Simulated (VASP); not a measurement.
# EuO (Fm-3m) in VASP: settings compared

The runs below take EuO through single point, equation of state, with PBE, PBEsol.

All numbers are computed with VASP 6.6.1; they aren't measurements. Logs are shortened: lines on timing, memory, paths and dates and some standing lists are left out, and cuts for length are marked.

**1. The crystal as given**

The structure is cubic, space group Fm-3m (No. 225). The conventional cell has a = 5.144 Å, b = 5.144 Å, c = 5.144 Å, α = 90.00°, β = 90.00°, γ = 90.00°. Eu (site symmetry m-3m) is surrounded by 6 O at 2.57 Å. O (site symmetry m-3m) has 6 Eu at 2.57 Å as nearest neighbours.

**2. Single point, PBE, collinear spin, ferromagnetic start**

Input file INCAR:

```
SYSTEM = EuO
PREC = Accurate
ENCUT = 520
EDIFF = 1E-7
ISMEAR = -1
SIGMA = 0.05
LREAL = .False.
LASPH = .True.
NELM = 100
ALGO = Normal
ISIF = 2
LWAVE = .False.
LCHARG = .True.
ISPIN = 2
MAGMOM = 7 0
LORBIT = 11
LMAXMIX = 6
GGA = PE
LELF = .True.
LVHAR = .True.
NBANDS = 22
```

Input file KPOINTS:

```
regular mesh
0
Gamma
  9 9 9
  0 0 0
```

Input file POSCAR:

```
EuO
1.0
    0.0000000000      2.5719500000      2.5719500000
    2.5719500000      0.0000000000      2.5719500000
    2.5719500000      2.5719500000      0.0000000000
Eu O
1 1
Direct
    0.0000000000      0.0000000000      0.0000000000
    0.5000000000      0.5000000000      0.5000000000
```

Potentials or basis: VASP PAW PBE potentials, release 64 (Eu, O).

Launch:

```sh
$ cat potpaw_PBE.64/Eu/POTCAR potpaw_PBE.64/O/POTCAR > POTCAR
$ mpirun -np 1 vasp_std > vasp.out
```

OUTCAR:

```text
SYSTEM = EuO
   PREC = Accurate
   ENCUT = 520
   EDIFF = 1E-7
   ISMEAR = -1
   LREAL = .False.
   LASPH = .True.
   NELM = 100
   ISIF = 2
   ISPIN = 2
   LORBIT = 11
   GGA = PE

 ion  position               nearest neighbor table
   1  0.000  0.000  0.000-   2 2.57   2 2.57   2 2.57   2 2.57   2 2.57   2 2.57
   2  0.500  0.500  0.500-   1 2.57   1 2.57   1 2.57   1 2.57   1 2.57   1 2.57

  LATTYP: Found a face centered cubic cell.
 ALAT       =     5.1439000000

  Lattice vectors:

 A1 = (   0.0000000000,   2.5719500000,   2.5719500000)
 A2 = (   2.5719500000,   0.0000000000,   2.5719500000)
 A3 = (   2.5719500000,   2.5719500000,   0.0000000000)

Analysis of symmetry for initial positions (statically):
=====================================================================
 Subroutine PRICEL returns:
 Original cell was already a primitive cell.

 Routine SETGRP: Setting up the symmetry group for a
 face centered cubic supercell.

 Subroutine GETGRP returns: Found 48 space group operations
 (whereof 48 operations were pure point group operations)
 out of a pool of 48 trial point group operations.

The static configuration has the point symmetry O_h .

Analysis of symmetry for dynamics (positions and initial velocities):
=====================================================================
 Subroutine PRICEL returns:
 Original cell was already a primitive cell.

 Routine SETGRP: Setting up the symmetry group for a
 face centered cubic supercell.

 Subroutine GETGRP returns: Found 48 space group operations
 (whereof 48 operations were pure point group operations)
 out of a pool of 48 trial point group operations.

The dynamic configuration has the point symmetry O_h .

Analysis of structural, dynamic, and magnetic symmetry:
=====================================================================
 Subroutine PRICEL returns:
 Original cell was already a primitive cell.

 Routine SETGRP: Setting up the symmetry group for a
 face centered cubic supercell.

 Subroutine GETGRP returns: Found 48 space group operations
 (whereof 48 operations were pure point group operations)
 out of a pool of 48 trial point group operations.

The overall configuration has the point symmetry O_h .
[... 125 lines left out ...]
   EFERMI_NEDOS =   21; number of points for ismear=-14 and -15
   IALGO  =     38    algorithm
   IMIX   =      4    mixing-type and parameters
     AMIX     =   0.40;   BMIX     =  1.00
     AMIX_MAG =   1.60;   BMIX_MAG =  1.00
  volume/ion in A,a.u.               =      17.01       114.81
  Fermi-wavevector in a.u.,A,eV,Ry     =   1.436740  2.715045 28.085452  2.064223
  Thomas-Fermi vector in A             =   2.555895
   LORBIT       =     11    0 simple, 1 ext, 2 COOP (PROOUT), +10 PAW based schemes
   GGA     = PE    functional components
   LHFCALC =     F    Hartree Fock is set to
   AEXX    =    0.0000 exact exchange contribution
   IVDW    =     0    specifies the selected vdW correction
   LEPSILON=     F    determine dielectric tensor
   LRPA    =     F    only Hartree local field effects (RPA)
 spin polarized calculation
  energy-cutoff  :      520.00
  volume of cell :       34.03
 maximum number of plane-waves:       941
   NGX = 13   NGY = 13   NGZ = 13

 number of electron      22.9999993 magnetization       6.9740296

 Free energy of the ion-electron system (eV)
  ---------------------------------------------------
  ext. energy  EPLUGINS =         0.00000000
  ---------------------------------------------------
  free energy    TOTEN  =       -22.02157336 eV

  energy without entropy =      -22.01012823  energy(sigma->0) =      -22.01585080

 E-fermi :   4.7426     XC(G=0): -10.8627

 val. band max:        4.7424613153   @ k =  -0.4444   0.4444   0.0000
 cond. band min:       4.7578551598   @ k =   0.0000   0.0000   0.0000
 fundamental gap:      0.0153938445
 Fermi energy:         4.7426104264

 spin component 1

 k-point     1 :       0.0000    0.0000    0.0000
  band No.  band energies     occupation
      1     -36.8237      1.00000
      2     -15.2252      1.00000
      3     -15.2252      1.00000
      4     -15.2252      1.00000
      5     -14.0325      1.00000
      6       0.8337      1.00000
[... 864 lines left out ...]
     21      13.3408      0.00000
     22      15.0378      0.00000
 Fermi energy:         4.7426104264

 spin component 2

 k-point     1 :       0.0000    0.0000    0.0000
  band No.  band energies     occupation
      1     -33.7703      1.00000
      2     -14.1149      1.00000
      3     -12.9237      1.00000
      4     -12.9237      1.00000
      5     -12.9237      1.00000
      6       0.9024      1.00000
[... 864 lines left out ...]
     21      14.5635      0.00000
     22      16.4576      0.00000

------------------------ aborting loop because EDIFF is reached ----------------------------------------

  FORCE on cell =-STRESS in cart. coord.  units (eV):
  Direction    XX          YY          ZZ          XY          YZ          ZX
  --------------------------------------------------------------------------------------
  -------------------------------------------------------------------------------------
  Total       -0.9457418     -0.9457418     -0.9457418      0.0000000     -0.0000000     -0.0000000
  in kB      -44.5313230    -44.5313230    -44.5313230      0.0000000     -0.0000000     -0.0000000
  external PRESSURE =     -44.5313230 kB  Pullay stress =       0.0000000 kB

 VOLUME and BASIS-vectors are now :
 -----------------------------------------------------------------------------
  energy-cutoff  :      520.00
  volume of cell :       34.03
      direct lattice vectors                 reciprocal lattice vectors
     0.000000000  2.571950000  2.571950000    -0.194405023  0.194405023  0.194405023
     2.571950000  0.000000000  2.571950000     0.194405023 -0.194405023  0.194405023
     2.571950000  2.571950000  0.000000000     0.194405023  0.194405023 -0.194405023

 POSITION                                       TOTAL-FORCE (eV/Angst)
 -----------------------------------------------------------------------------------
      0.00000      0.00000      0.00000         0.000000     -0.000000      0.000000
      2.57195      2.57195      2.57195         0.000000      0.000000     -0.000000
 -----------------------------------------------------------------------------------
    total drift:                                0.000000      0.000000      0.000000

  FREE ENERGIE OF THE ION-ELECTRON SYSTEM (eV)
  ---------------------------------------------------
  free  energy   TOTEN  =       -22.0215733645 eV

  energy  without entropy=      -22.0101282290  energy(sigma->0) =      -22.01585080

 total charge

# of ion       s       p       d       f       tot
--------------------------------------------------
    1        2.030   5.764   0.390   6.616  14.801
    2        1.555   3.391   0.000   0.000   4.946
--------------------------------------------------
tot          3.585   9.156   0.390   6.616  19.747

 magnetization (x)

# of ion       s       p       d       f       tot
--------------------------------------------------
    1       -0.012  -0.107   0.143   6.566   6.590
    2       -0.004  -0.092   0.000   0.000  -0.096
--------------------------------------------------
tot         -0.016  -0.199   0.143   6.566   6.494
```

Run time: 42 s. Hardware: 1 thread of AMD EPYC 9R45 (Zen 5), shared host; peak memory 0.17 GiB.

What came out:

```
Free energy                                           : -22.0216 eV
Pressure                                              : -4.5 GPa
Band gap on the k mesh                                : none (metal or under the smearing width)
Net moment                                            : 6.97 μB per cell
Site moments                                          : Eu +6.59; O -0.10 μB
Valence electrons inside the program's atomic spheres : Eu 14.80; O 4.95
```

Caveat: spin-orbit coupling is left out, which moves the levels of the heavy elements; a cell with one magnetic atom can't hold antiferromagnetic order, which such compounds often take; without U or exact exchange the f levels are misplaced, which can close gaps and shift moments and volumes. The state reached can hang on the start; a lower one may exist.

**3. Single point, PBE, collinear spin, ferromagnetic start (atoms moved at random, drawn with an rms of 0.05 Å)**

Input file INCAR:

```
SYSTEM = EuO
ALGO = Normal
EDIFF = 1E-7
ENCUT = 520
GGA = PE
ISIF = 2
ISMEAR = -1
ISPIN = 2
LASPH = .True.
LCHARG = .False.
LMAXMIX = 6
LORBIT = 11
LREAL = .False.
LWAVE = .False.
MAGMOM = 7 0
NBANDS = 22
NELM = 120
PREC = Accurate
SIGMA = 0.05
```

Input file KPOINTS:

```
k-points
0
Gamma
  9 9 9
  0 0 0
```

Input file POSCAR:

```
EuO
1.0
    0.0000000000      2.5719500000      2.5719500000
    2.5719500000      0.0000000000      2.5719500000
    2.5719500000      2.5719500000      0.0000000000
Eu O
1 1
Direct
    0.0015530000      0.0086110000      0.0035790000
    0.4826040000      0.4887930000      0.5145000000
```

Potentials or basis: VASP PAW PBE potentials, release 64 (Eu, O).

Launch:

```sh
$ cat potpaw_PBE.64/Eu/POTCAR potpaw_PBE.64/O/POTCAR > POTCAR
$ mpirun -np 1 vasp_std > vasp.out
```

It took 8.1 min on 1 thread of AMD EPYC 9R45 (Zen 5), shared host; peak memory 0.52 GiB.

It converged, with:

```
Free energy                                           : -22.0110 eV
Pressure                                              : -4.0 GPa
Largest force                                         : 0.206 eV/Å
Band gap on the k mesh                                : none (metal or under the smearing width)
Net moment                                            : 6.98 μB per cell
Site moments                                          : Eu +6.59; O -0.10 μB
Valence electrons inside the program's atomic spheres : Eu 14.80; O 4.95
```

Forces in eV/Å, atoms in the order of the input:
```
Eu  -0.043 -0.038 -0.198
O    0.043  0.038  0.198
```

Stress tensor (GPa, compression positive):
```
-4.32  0.00  0.01
 0.00 -4.33  0.01
 0.01  0.01 -3.51
```

Levels at points of the mesh, in eV from the Fermi level:
Spin up:
| k point | band 11 | band 12 | band 13 | band 14 | band 15 | band 16 | band 17 | band 18 | band 19 | band 20 |
| --- | --- | --- | --- | --- | --- | --- | --- | --- | --- | --- |
| (0.00, 0.00, 0.00) | -0.29 | -0.29 | -0.29 | -0.01 | -0.01 | 0.02 | 1.57 | 1.63 | 1.64 | 3.81 |
Spin down:
```tsv
k point	band 4	band 5	band 6	band 7	band 8	band 9	band 10	band 11	band 12	band 13
(0.00, 0.00, 0.00)	-17.67	-17.64	-3.88	-3.88	-3.88	0.60	2.68	2.71	2.72	3.64
```

Caveat: spin-orbit coupling is left out, which moves the levels of the heavy elements; a cell with one magnetic atom can't hold antiferromagnetic order, which such compounds often take; without U or exact exchange the f levels are misplaced, which can close gaps and shift moments and volumes.

**4. Equation of state, PBE, collinear spin, ferromagnetic start, 15.99 Å³/atom (volume scaled by 0.94)**

Input file INCAR:

```
SYSTEM = EuO
PREC     = Accurate       ! precision mode
ENCUT    = 520            ! plane-wave cutoff, eV
EDIFF    = 1E-7           ! SCF threshold, eV
ISMEAR   = -1             ! smearing method
SIGMA    = 0.05           ! smearing width, eV
LREAL    = .FALSE.        ! projectors in reciprocal space
LASPH    = .TRUE.         ! aspherical terms in the spheres
NELM     = 100            ! most SCF steps
ALGO     = Normal         ! electronic algorithm
ISIF     = 2              ! what is computed and relaxed
LWAVE    = .FALSE.        ! write WAVECAR
LCHARG   = .FALSE.        ! write CHGCAR
ISPIN    = 2              ! spin polarisation
MAGMOM   = 7 0            ! initial moments
LORBIT   = 11             ! projections on sites
LMAXMIX  = 6              ! l up to which the mixer works
GGA      = PE             ! functional
NBANDS   = 22             ! bands
```

Input file KPOINTS:

```
regular mesh
0
G
  9 9 9
  0 0 0
```

Input file POSCAR:

```
EuO
1.0
    0.0000000000      2.5194464923      2.5194464923
    2.5194464923      0.0000000000      2.5194464923
    2.5194464923      2.5194464923      0.0000000000
Eu O
1 1
Direct
    0.0000000000      0.0000000000      0.0000000000
    0.5000000000      0.5000000000      0.5000000000
```

Potentials or basis: VASP PAW PBE potentials, release 64 (Eu, O).

Launch:

```sh
$ cat potpaw_PBE.64/Eu/POTCAR potpaw_PBE.64/O/POTCAR > POTCAR
$ mpirun -np 1 vasp_std > vasp.out
```

OUTCAR:

```text
SYSTEM = EuO
   PREC = Accurate
   ENCUT = 520
   EDIFF = 1E-7
   ISMEAR = -1
   LREAL = .FALSE.
   LASPH = .TRUE.
   NELM = 100
   ISIF = 2
   ISPIN = 2
   LORBIT = 11
   GGA = PE

 ion  position               nearest neighbor table
   1  0.000  0.000  0.000-   2 2.52   2 2.52   2 2.52   2 2.52   2 2.52   2 2.52
   2  0.500  0.500  0.500-   1 2.52   1 2.52   1 2.52   1 2.52   1 2.52   1 2.52

  LATTYP: Found a face centered cubic cell.
 ALAT       =     5.0388929846

  Lattice vectors:

 A1 = (   0.0000000000,   2.5194464923,   2.5194464923)
 A2 = (   2.5194464923,   0.0000000000,   2.5194464923)
 A3 = (   2.5194464923,   2.5194464923,   0.0000000000)

Analysis of symmetry for initial positions (statically):
=====================================================================
 Subroutine PRICEL returns:
[... 1085 lines left out ...]
      2     -13.9311      1.00000
      3     -12.4385      1.00000
      4     -12.4385      1.00000
      5     -12.4385      1.00000
      6       1.1477      1.00000
[... 864 lines left out ...]
     21      15.6501      0.00000
     22      17.5459      0.00000

------------------------ aborting loop because EDIFF is reached ----------------------------------------

  FORCE on cell =-STRESS in cart. coord.  units (eV):
  Direction    XX          YY          ZZ          XY          YZ          ZX
  --------------------------------------------------------------------------------------
  -------------------------------------------------------------------------------------
  Total        0.2193591      0.2193591      0.2193591     -0.0000000      0.0000000     -0.0000000
  in kB       10.9880563     10.9880563     10.9880563     -0.0000000      0.0000000     -0.0000000
  external PRESSURE =      10.9880563 kB  Pullay stress =       0.0000000 kB

 VOLUME and BASIS-vectors are now :
 -----------------------------------------------------------------------------
  energy-cutoff  :      520.00
  volume of cell :       31.98
      direct lattice vectors                 reciprocal lattice vectors
     0.000000000  2.519446492  2.519446492    -0.198456289  0.198456289  0.198456289
     2.519446492  0.000000000  2.519446492     0.198456289 -0.198456289  0.198456289
     2.519446492  2.519446492  0.000000000     0.198456289  0.198456289 -0.198456289

 POSITION                                       TOTAL-FORCE (eV/Angst)
 -----------------------------------------------------------------------------------
      0.00000      0.00000      0.00000         0.000000     -0.000000     -0.000000
      2.51945      2.51945      2.51945         0.000000      0.000000      0.000000
 -----------------------------------------------------------------------------------
    total drift:                                0.000000      0.000000      0.000000

  FREE ENERGIE OF THE ION-ELECTRON SYSTEM (eV)
  ---------------------------------------------------
  free  energy   TOTEN  =       -22.0421852885 eV

  energy  without entropy=      -22.0297548073  energy(sigma->0) =      -22.03597005

 total charge

# of ion       s       p       d       f       tot
--------------------------------------------------
    1        2.033   5.770   0.439   6.594  14.837
    2        1.556   3.414   0.000   0.000   4.971
--------------------------------------------------
tot          3.590   9.185   0.439   6.594  19.808

 magnetization (x)

# of ion       s       p       d       f       tot
--------------------------------------------------
    1       -0.012  -0.105   0.152   6.533   6.569
    2       -0.005  -0.092   0.000   0.000  -0.096
--------------------------------------------------
tot         -0.017  -0.196   0.152   6.533   6.473
```

It took 52 s on 1 thread of AMD EPYC 9R45 (Zen 5), shared host; peak memory 0.18 GiB.

Results:

- Free energy: -22.0422 eV
- Pressure: 1.1 GPa
- Band gap on the k mesh: none (metal or under the smearing width)
- Net moment: 6.94 μB per cell
- Site moments: Eu +6.57; O -0.10 μB
- Valence electrons inside the program's atomic spheres: Eu 14.84; O 4.97

Caveat: spin-orbit coupling is left out, which moves the levels of the heavy elements; a cell with one magnetic atom can't hold antiferromagnetic order, which such compounds often take; without U or exact exchange the f levels are misplaced, which can close gaps and shift moments and volumes.

**5. Equation of state, PBE, collinear spin, ferromagnetic start, 16.33 Å³/atom (volume scaled by 0.96)**

Input file INCAR:

```
SYSTEM = EuO
ALGO     = Normal         ! electronic algorithm
EDIFF    = 1E-7           ! SCF threshold, eV
ENCUT    = 520            ! plane-wave cutoff, eV
GGA      = PE             ! functional
ISIF     = 2              ! what is computed and relaxed
ISMEAR   = -1             ! smearing method
ISPIN    = 2              ! spin polarisation
LASPH    = .True.         ! aspherical terms in the spheres
LCHARG   = .False.        ! write CHGCAR
LMAXMIX  = 6              ! l up to which the mixer works
LORBIT   = 11             ! projections on sites
LREAL    = .False.        ! projectors in reciprocal space
LWAVE    = .False.        ! write WAVECAR
MAGMOM   = 7 0            ! initial moments
NBANDS   = 22             ! bands
NELM     = 150            ! most SCF steps
PREC     = Accurate       ! precision mode
SIGMA    = 0.05           ! smearing width, eV
```

Input file KPOINTS:

```
k-points
0
Gamma
  9 9 9
  0 0 0
```

Input file POSCAR:

```
EuO
1.0
    0.0000000000      2.5371896578      2.5371896578
    2.5371896578      0.0000000000      2.5371896578
    2.5371896578      2.5371896578      0.0000000000
Eu O
1 1
Direct
    0.0000000000      0.0000000000      0.0000000000
    0.5000000000      0.5000000000      0.5000000000
```

Launch:

```sh
$ cat potpaw_PBE.64/Eu/POTCAR potpaw_PBE.64/O/POTCAR > POTCAR
$ mpirun -np 1 vasp_std > vasp.out
```

Wall time 58 s (1 thread of AMD EPYC 9R45 (Zen 5), shared host); peak memory 0.18 GiB.

Results (log left out):

- Free energy: -22.0433 eV
- Pressure: -1.0 GPa
- Band gap on the k mesh: none (metal or under the smearing width)
- Net moment: 6.95 μB per cell
- Site moments: Eu +6.58; O -0.10 μB
- Valence electrons inside the program's atomic spheres: Eu 14.82; O 4.96

Caveat: spin-orbit coupling is left out, which moves the levels of the heavy elements; a cell with one magnetic atom can't hold antiferromagnetic order, which such compounds often take; without U or exact exchange the f levels are misplaced, which can close gaps and shift moments and volumes.

**6. Equation of state, PBE, collinear spin, ferromagnetic start, 16.67 Å³/atom (volume scaled by 0.98)**

Input file INCAR:

```
PREC = Accurate
ENCUT = 520
EDIFF = 1E-7
ISMEAR = -1
SIGMA = 0.05
LREAL = F
LASPH = T
NELM = 100
ALGO = Normal
ISIF = 2
LWAVE = F
LCHARG = F
ISPIN = 2
MAGMOM = 7 0
LORBIT = 11
LMAXMIX = 6
GGA = PE
NBANDS = 22
```

Input file KPOINTS:

```
Automatic mesh
0
Gamma
  9 9 9
```

Input file POSCAR:

```
EuO
1.0
    0.0000000000      2.5546880705      2.5546880705
    2.5546880705      0.0000000000      2.5546880705
    2.5546880705      2.5546880705      0.0000000000
Eu O
1 1
Direct
    0.0000000000      0.0000000000      0.0000000000
    0.5000000000      0.5000000000      0.5000000000
```

Potentials or basis: VASP PAW PBE potentials, release 64 (Eu, O).

Launch:

```sh
$ cat potpaw_PBE.64/Eu/POTCAR potpaw_PBE.64/O/POTCAR > POTCAR
$ mpirun -np 1 vasp_std > vasp.out
```

It took 65 s on 1 thread of AMD EPYC 9R45 (Zen 5), shared host; peak memory 0.18 GiB.

Results (log left out):

```
Free energy                                           : -22.0362 eV
Pressure                                              : -2.8 GPa
Band gap on the k mesh                                : none (metal or under the smearing width)
Net moment                                            : 6.97 μB per cell
Site moments                                          : Eu +6.58; O -0.10 μB
Valence electrons inside the program's atomic spheres : Eu 14.81; O 4.95
```

Caveat: spin-orbit coupling is left out, which moves the levels of the heavy elements; a cell with one magnetic atom can't hold antiferromagnetic order, which such compounds often take; without U or exact exchange the f levels are misplaced, which can close gaps and shift moments and volumes.

(Part 1 of 3 ends here.)
